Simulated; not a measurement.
# SnPt under changes of volume

One of the cells (19.814 Å³/atom); the others are scaled copies at fixed shape and fractional positions:

```
Pt Sn
1.0
     4.10140    0.00000    0.00000
    -2.05070    3.55192    0.00000
     0.00000    0.00000    5.44050
Pt Sn
2 2
Direct
  0.00000 0.00000 0.50000
  0.00000 0.00000 0.00000
  0.66667 0.33333 0.75000
  0.33333 0.66667 0.25000
```

* Program: an electronic-structure code
* Functional: LDA
* Potentials or basis: built-in PAW
* Cutoff: 420 eV (not typed: the program's choice for these potentials)
* k mesh: 8 × 8 × 5
* Occupations: fermi-dirac, width 0.05 eV
* Spin: no spin polarisation

```tsv
volume (Å³/atom)	energy over the lowest point (meV/atom)	pressure (GPa)
18.625	?	?
19.022	7.93	5.1
19.418	0.00	1.4
19.814	0.51	-1.8
20.210	8.47	-4.6
20.607	22.97	-7.0
21.003	43.23	-9.2
```

Task: What does the run at 18.625 Å³/atom give?

Result: Energy over the lowest point 25.43 meV/atom; pressure 9.2 GPa.

Worked out: A Birch-Murnaghan fit of order 3 (a polynomial in V^(-2/3)) to the other rows has its minimum at 19.59 Å³/atom with B0 = V·E''(V) = 160 GPa and B' = 5.3 at fixed shape and positions, which overstates the stiffness. It gives 25.50 meV/atom at 18.625 Å³/atom, against the run's 25.43, and -dE/dV = 9.2 GPa, against 9.2.

Energies are extrapolated to zero smearing.

Caveats: the PAW data sets come from PBE, with cores solved anew for the run's functional, which leaves a small shift of forces and pressure.

Cost: 7 timed runs behind this (LDA single point; inputs of 4 atoms) needed 3.2 to 4.4 s of wall time each (median 3.6 s), on one thread of Intel Xeon at 2.3 GHz. Launch command: `dft run input.yaml --threads 1 --pin off --max-ram 3584MiB --backend cpu --events-out ev --progress --plain --runs-dir out`. The hosts were shared, and the program was a development build.
